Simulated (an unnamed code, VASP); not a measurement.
Given: the input of a run of the unnamed code on SnO2 (Cassiterite).

The input input.yaml:

```yaml
crystal:
  lattice:
    - [4.738, 0.0, 0.0]
    - [0.0, 4.738, 0.0]
    - [0.0, 0.0, 3.1865]
  atoms:
    - { symbol: Sn, position: [0.5, 0.5, 0.5] }
    - { symbol: Sn, position: [0.0, 0.0, 0.0] }
    - { symbol: O, position: [0.8071, 0.1929, 0.5] }
    - { symbol: O, position: [0.6929, 0.6929, 0.0] }
    - { symbol: O, position: [0.1929, 0.8071, 0.5] }
    - { symbol: O, position: [0.3071, 0.3071, 0.0] }
hamiltonian:
  xc: pbe
  pseudopotentials: { kind: paw }
kpoints:
  mp_grid: { grid: [6, 6, 8] }
  band_path:
    path:
      - [[0.0, 0.0, 0.0], [0.0, 0.5, 0.0], [0.5, 0.5, 0.0], [0.0, 0.0, 0.0], [0.0, 0.0, 0.5], [0.0, 0.5, 0.5], [0.5, 0.5, 0.5], [0.0, 0.0, 0.5]]
      - [[0.0, 0.5, 0.0], [0.0, 0.5, 0.5]]
      - [[0.5, 0.5, 0.0], [0.5, 0.5, 0.5]]
    npoints: 14
scf:
  occupations: { method: fermi_dirac, width: 0.05 }
  n_extra_bands: 15
output:
  forces: true
  stress: true
  eigenvalues: true
  fatbands: false
```

Potentials or basis: unnamed-code PAW.

Run with:

```bash
$ dft run input.yaml --threads 2 --pin off --max-ram 5632MiB --backend cpu --events-out ev --progress --plain --runs-dir out
```

Translate it to VASP 6.6.1. Potentials there: VASP PAW PBE potentials, release 54 (Sn, O).

As run (the cutoff follows the program's own potentials):

File INCAR:

```
ALGO = Normal ; EDIFF = 1E-6
ENCUT = 500 ; GGA = PE
ISIF = 2 ; ISMEAR = -1
LASPH = True ; LCHARG = False
LREAL = False ; LWAVE = False
NBANDS = 25 ; NELM = 60
PREC = Accurate ; SIGMA = 0.05
```

Contents of KPOINTS:

```
k-points
0
Gamma
  6 6 8
```

Contents of POSCAR:

```
SnO2
1.0
    4.7380000000      0.0000000000      0.0000000000
    0.0000000000      4.7380000000      0.0000000000
    0.0000000000      0.0000000000      3.1865000000
Sn O
2 4
Direct
    0.5000000000      0.5000000000      0.5000000000
    0.0000000000      0.0000000000      0.0000000000
    0.8071000000      0.1929000000      0.5000000000
    0.6929000000      0.6929000000      0.0000000000
    0.1929000000      0.8071000000      0.5000000000
    0.3071000000      0.3071000000      0.0000000000
```

File KPOINTS_OPT:

```
path GXMGZRAZ,XR,MA
15
line-mode
reciprocal
 0.0000000000  0.0000000000  0.0000000000  G
 0.0000000000  0.5000000000  0.0000000000  X

 0.0000000000  0.5000000000  0.0000000000  X
 0.5000000000  0.5000000000  0.0000000000  M

 0.5000000000  0.5000000000  0.0000000000  M
 0.0000000000  0.0000000000  0.0000000000  G

 0.0000000000  0.0000000000  0.0000000000  G
 0.0000000000  0.0000000000  0.5000000000  Z

 0.0000000000  0.0000000000  0.5000000000  Z
 0.0000000000  0.5000000000  0.5000000000  R

 0.0000000000  0.5000000000  0.5000000000  R
 0.5000000000  0.5000000000  0.5000000000  A

 0.5000000000  0.5000000000  0.5000000000  A
 0.0000000000  0.0000000000  0.5000000000  Z

 0.0000000000  0.5000000000  0.0000000000  X
 0.0000000000  0.5000000000  0.5000000000  R

 0.5000000000  0.5000000000  0.0000000000  M
 0.5000000000  0.5000000000  0.5000000000  A
```

Potentials or basis: VASP PAW PBE potentials, release 54 (Sn, O).

Launch:

```bash
$ cat potpaw_PBE.54/Sn/POTCAR potpaw_PBE.54/O/POTCAR > POTCAR
$ mpirun -np 1 vasp_std > vasp.out
```

Both were run:

|  | VASP | unnamed code | unnamed code less VASP |
| --- | --- | --- | --- |
| gap on the k mesh at the Fermi level (eV) | 1.26 | 1.28 | +0.019 |
| least direct gap on the mesh (eV) | 1.26 | 1.28 | +0.019 |
| gap along the band path (eV) | 1.26 | 1.28 | +0.019 |
| pressure (GPa) | 11.7 | 11.1 | -0.60 |
| largest component of the traceless stress (GPa) | 2.06 | 1.97 | -0.096 |
| rms of the force components (eV/Å) | 0.138 | 0.130 | -0.0082 |

Atom by atom the forces differ by 0.008 eV/Å (rms over components). With one functional, cell and mesh, what is left measures potentials, basis and numerics. The two sets of potentials don't hold the same shells in valence.

Caveats: spin-orbit coupling is left out, which moves the levels of the heavy elements; the pressure holds a Pulay correction of +0.8 GPa for the finite cutoff (unnamed code). As with any semilocal functional, this PBE gap is likely too small.

Cost of the runs:

|  | unnamed code | VASP |
| --- | --- | --- |
| wall time | 16 s | not given |
| run on | 2 threads | 1 core |
| processor | Intel Xeon at 2.5 GHz (Skylake/Cascade Lake) | AMD EPYC 7R13 (Zen 3) |
| launch command | `dft run input.yaml --threads 2 --pin off --max-ram 5632MiB --backend cpu --events-out ev --progress --plain --runs-dir out` | `mpirun -np 1 vasp_std > vasp.out` |

Each run was timed once on a shared host, so it is rough. A time includes anything else that the run computed. The unnamed code was a development build.
